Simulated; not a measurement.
**Gradients around a point defect in Li2S with iodine replacing S**

Defect: iodine replacing S, cell charge +1, 24 atoms; a supercell of Li2S (antifluorite type, Fm-3m) built from a structure deposited in the COD, with the ions relaxed around the defect (PBE).

Space group Fm-3m (No. 225); a = 11.3780 Å.

```csv
site,Wyckoff,site symmetry,x,y,z
Li1,32f,.3m,0.1380,0.1380,0.1380
Li4,32f,.3m,0.6221,0.3779,0.3779
I,4a,m-3m,0.0000,0.0000,0.0000
S18,24d,m.mm,0.2500,0.2500,0.0000
S24,4b,m-3m,0.5000,0.5000,0.5000
```

One atom of each set is listed; the run and its k-mesh use a cell of 24 atoms with edges of 8.05, 8.05, 8.05 Å.

Computed with an electronic-structure code: DFT, PBE, plane waves and PAW, scalar-relativistic, 420 eV cutoff, Γ-centred 3×3×3 k-points, Fermi–Dirac smearing 0.01 eV, cell charge +1.

Conventions: |V_zz| ≥ |V_yy| ≥ |V_xx|, η = (V_xx − V_yy)/V_zz, C_Q = eQV_zz/h.

Moments used: Q(127I) = -688.2 mb; Q(7Li) = -40.10 mb; Q(33S) = -69.40 mb.

(1) List the sites by distance from the defect with their parameters.

Answers

(1) The run is not spin-polarised.

```
site  atoms alike  distance (Å)  to the next image (Å)  V_zz (10²¹ V/m²)     η  C_Q (MHz)
   I            1          0.00                   8.05              0.00     –          0
 Li1            8          2.72                   6.03              0.18  0.00     -0.177
 S18            6          4.02                   4.02             -1.34  0.85       2.24
 Li4            8          4.73                   4.73            -0.014  0.00      0.014
 S24            1          5.69                   5.69              0.00     –          0
```

In the pure host every site is cubic and has no gradient, so all of these come from the defect and its images; values under about 0.05 can also be noise of the relaxation.

The impurity has 8 Li at 2.72 Å.

The defect repeats with the cell of 24 atoms, so it feels its images. S18, Li4 and S24 lie about as near to a second image as to the first, so V_zz and η there (zeros too) aren't those beside a lone defect. The relaxation keeps the site symmetry m-3m of the start, so the impurity can't leave its site; a start off the site could end lower. A uniform background compensates the cell's charge. Without spin–orbit coupling the gradients at and beside I can be off by some per cent, at some sites by more. With these PAW files V_zz is typically within 2 to 3 % of all-electron values, but misses above 10 % occur on Li. Where η is near 1 the sign of V_zz means little.

The relaxation (4 steps) took 33 s of wall time (33 s of CPU time) and 0.65 GiB at its peak, on 1 thread of Arm Neoverse V1 (aarch64; 8 cores open to the job, memory cap 2.5 GiB, no GPU), a shared host with a load of 0.2 a core.
